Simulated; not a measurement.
**MnI$_{2}$: energy against the spiral's wave vector — the program, plane waves and PAW**

Space group P-3m1 (No. 164), 3 atoms in the cell of the first input below: a = 4.159 Å, b = 4.159 Å, c = 6.824 Å, α = 90.00°, β = 90.00°, γ = 120.00°.

The structure is a measured one, not always of the ambient phase, with its volume kept and shape and atoms relaxed (pressure 1.3 GPa with this functional, without spin–orbit coupling). Functional: PBE+U (Mn 3.9 eV).

Each state is solved self-consistently from atoms in the crystal's own cell, by the generalised Bloch theorem and without spin–orbit coupling. One of the inputs (q = (0.500, 0.000, 0.000)); the others differ in the wave vector alone:

```yaml
crystal:
  lattice:
    - [4.1587516647, 0.0, 0.0]
    - [-2.0793758324, 3.6015845896, 0.0]
    - [0.0, 0.0, 6.8240983786]
  atoms:
    - { symbol: Mn, position: [0.0, 0.0, 0.0], spin: 5.1, spin_axis: [1.0, 0.0, 0.0] }
    - { symbol: I, position: [0.3333333333, 0.6666666667, 0.2454301388] }
    - { symbol: I, position: [0.6666666667, 0.3333333333, 0.7545698612] }
basis:
  ecutwfc: 420
  ecutrho_ratio: 4
kpoints:
  mp_grid: { grid: [6, 6, 4] }
hamiltonian:
  xc: pbe
  hubbard: { sites: [{ species: Mn, l: d, u_eff: 3.9 }] }
scf:
  occupations: { method: gaussian, width: 0.05 }
  lower_state_search: "off"
output:
  forces: true
  stress: false
  eigenvalues: true
  populations: true
  hubbard: { sites: [{ species: Mn, l: d }] }
magnetization:
  noncollinear: true
  spin_orbit: false
  spin_spiral: { q: [0.5, 0.0, 0.0] }
```

```bash
dft run input.yaml --threads 4 --pin off --max-ram 9216MiB --backend cpu --events-out ev --progress --plain --runs-dir out
```

Time: 3.7 min on 4 threads of Intel(R) Xeon(R) Processor @ 2.50GHz (Skylake/Cascade Lake) (shared host), peak memory 2.4 GiB.

Rank these by energy, lowest first (extrapolated to zero smearing, counted from the spiral at q = 0, meV per cell).
A. q = (0.000, 0.000, 0.000)
B. q = (0.500, 0.000, 0.000)
C. q = (0.125, 0.000, 0.000)
D. q = (0.167, 0.167, 0.000)
E. q = (0.000, 0.000, 0.250)
F. q = (0.250, 0.000, 0.000)
G. q = (0.000, 0.000, 0.500)
H. q = (0.333, 0.333, 0.000)

D (-2.19), F (-1.62), C (-1.56), G (-1.07), B (-0.91), E (-0.56), A (0.00), H (0.07).

```tsv
order	meV per cell	largest spin moment, Gaussian weights (μB)	gap on the mesh (eV)
q = (0.000, 0.000, 0.000)	0.00	4.26	2.69
q = (0.500, 0.000, 0.000)	-0.91	4.25	2.79
q = (0.333, 0.333, 0.000)	0.07	4.25	2.96
q = (0.000, 0.000, 0.500)	-1.07	4.26	2.78
q = (0.250, 0.000, 0.000)	-1.62	4.26	2.84
q = (0.167, 0.167, 0.000)	-2.19	4.26	2.96
q = (0.000, 0.000, 0.250)	-0.56	4.26	2.72
q = (0.125, 0.000, 0.000)	-1.56	4.26	2.74
```

The spin moment changes by 0 % over these states. Differences under about 1 meV may lie within the mesh error, so those places of the ranking aren't settled. 1 further state did not converge in the time given: q = (0.375, 0.000, 0.000).

Caveats: each run may end in a state that is not the lowest; only the orders listed are compared, and the order found in nature may be another, or none.

The spirals of intermediate in-plane wave vector lie below both the ferromagnetic state and the 120° state at q = (0.333, 0.333, 0.000), which are nearly degenerate. This points to frustrated exchange. Mn²⁺ is a half-filled, high-spin d⁵ ion, and its nearly constant moment means that the energies mainly reflect how the spins are turned relative to one another. In the edge-sharing layers, direct exchange and near-right-angle superexchange through iodine largely offset each other, so longer Mn–I–I–Mn paths can compete with the nearest-neighbour coupling. Probably a weak ferromagnetic near-neighbour term is opposed by antiferromagnetic coupling further out.

The gap doesn't select the order: it is 2.96 eV both for the lowest state listed and for the highest.

The preference for an in-plane modulation agrees with the known helimagnetism of MnI₂, but its direction within the layer remains open, as the best spirals along the two directions differ too little. The observed low-temperature helix also turns from layer to layer, and no wave vector combining both modulations was computed.
